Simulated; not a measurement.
Crystal: SiNi.

```
CELL_PARAMETERS angstrom
2.94277 0.00000 0.00000
0.00000 3.28033 0.00000
0.00000 0.00000 4.67745
ATOMIC_POSITIONS crystal
Ni 0.50000 0.50000 0.34250
Ni 0.00000 0.00000 0.65750
Si 0.50000 0.50000 0.84314
Si 0.00000 0.00000 0.15686
```

The cell is a database's computed one.

Base run:

```yaml
Program: an electronic-structure code
Functional: PBE
Potentials_or_basis: all-electron LAPW, scalar-relativistic
Cutoff: 270 eV (chosen from the basis error)
Basis_error_allowed: 0.002 eV/atom
k_mesh: 9 × 8 × 6
Occupations: fermi-dirac, width 0.05 eV
Spin: collinear spin, ferromagnetic start
Starting_moments: "[1.0, 1.0, 0.0, 0.0] μB"
```

Its results: pressure 6.7 GPa; net moment 0.00 μB per cell; largest force 0.057 eV/Å.

The run is repeated on the same cell with these changes: functional from PBE to r2SCAN. What comes out?

Pressure 0.4 GPa; net moment 0.00 μB per cell; largest force 0.036 eV/Å.

Caveats: the starting moments weren't kept.

Time and hardware: of two timed runs behind this (inputs of 4 atoms), the shorter took 36 s of wall time and the longer 56 s, on 4 threads of Intel Xeon Platinum 8259CL (Skylake/Cascade Lake). Of these: r2SCAN band structure, 56 s. The hosts were shared with other jobs. The program was a development build.
